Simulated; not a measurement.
Geometry optimisation: input, command and trajectory.

```yaml
crystal:
  lattice:
    - [2.8353708588, 0.0, 0.0]
    - [0.0, 4.5985754891, 0.0]
    - [0.0, 0.0, 4.0030889344]
  atoms:
    - { symbol: B, position: [0.0, 0.8038221741, 0.3626377376] }
    - { symbol: B, position: [0.0, 0.1961778259, 0.3626377376] }
    - { symbol: B, position: [0.5, 0.3038221741, 0.6373622624] }
    - { symbol: B, position: [0.5, 0.6961778259, 0.6373622624] }
    - { symbol: Ru, position: [0.0, 0.0, 0.849142824] }
    - { symbol: Ru, position: [0.5, 0.5, 0.150857176] }
basis:
  ecutwfc: 420
kpoints:
  mp_grid: { grid: [12, 8, 10] }
hamiltonian:
  xc: pbesol
scf:
  occupations: { method: gaussian, width: 0.1 }
output:
  forces: true
  stress: true
  eigenvalues: true
relax:
  adjacent_minimum: "off"
  f_tol: 0.008
  max_steps: 50
  cell: { stress_tol: 0.08, p_target: 5.0 }
```

```bash
dft run input.yaml --threads 1 --pin off --max-ram 2560MiB --backend cpu --events-out ev --progress --plain --runs-dir out
```

Theory: DFT PBEsol, scalar-relativistic, plane waves, PAW.

Of 4 frames 3 are shown, positions in Å and forces in eV/Å; the SCF threshold varies from step to step. Steps run on the plane waves of an earlier cell, with a Pulay correction in the pressure. The basis is chosen afresh for the last frame, the zero of the energies, and at times for earlier ones too; energy and pressure can step there, also at an unchanged geometry. Where two frames share a geometry here, they differ by under 2 meV/atom and 0.3 GPa. The relaxation lowers the enthalpy F + PV at the target pressure, so the free energy itself can rise.

```xyz
6
Lattice="2.8354 0.0000 0.0000 0.0000 4.5986 0.0000 0.0000 0.0000 4.0031" Properties=species:S:1:pos:R:3:forces:R:3 pbc="T T T" step=1 free_energy_over_end_meV_per_atom=0.07 pressure_GPa=5.24
B     0.0000    3.6964    1.4517    0.0000    0.0017   -0.0022
B     0.0000    0.9021    1.4517    0.0000   -0.0017   -0.0022
B     1.4177    1.3971    2.5514    0.0000    0.0017    0.0022
B     1.4177    3.2014    2.5514    0.0000   -0.0017    0.0022
Ru    0.0000    0.0000    3.3992    0.0000    0.0000    0.0840
Ru    1.4177    2.2993    0.6039    0.0000    0.0000   -0.0840
6
Lattice="2.8323 0.0000 0.0000 0.0000 4.5993 0.0000 0.0000 0.0000 4.0065" Properties=species:S:1:pos:R:3:forces:R:3 pbc="T T T" step=2 free_energy_over_end_meV_per_atom=0.04 pressure_GPa=5.05
B     0.0000    3.6974    1.4534    0.0000    0.0039   -0.0026
B     0.0000    0.9019    1.4534    0.0000   -0.0039   -0.0026
B     1.4162    1.3977    2.5531    0.0000    0.0039    0.0026
B     1.4162    3.2015    2.5531    0.0000   -0.0039    0.0026
Ru    0.0000    0.0000    3.4041    0.0000    0.0000    0.0088
Ru    1.4162    2.2996    0.6024    0.0000    0.0000   -0.0088
6
Lattice="2.8328 0.0000 0.0000 0.0000 4.5993 0.0000 0.0000 0.0000 4.0064" Properties=species:S:1:pos:R:3:forces:R:3 pbc="T T T" step=4 free_energy_over_end_meV_per_atom=0.00 pressure_GPa=5.01
B     0.0000    3.6974    1.4534    0.0000    0.0017   -0.0017
B     0.0000    0.9019    1.4534    0.0000   -0.0017   -0.0017
B     1.4164    1.3978    2.5530    0.0000    0.0017    0.0017
B     1.4164    3.2016    2.5530    0.0000   -0.0017    0.0017
Ru    0.0000    0.0000    3.4042    0.0000    0.0000    0.0017
Ru    1.4164    2.2997    0.6021    0.0000    0.0000   -0.0017
```

The run took 73 s on 1 thread of Arm Neoverse V1, with other jobs on the host, peak memory 0.5 GiB.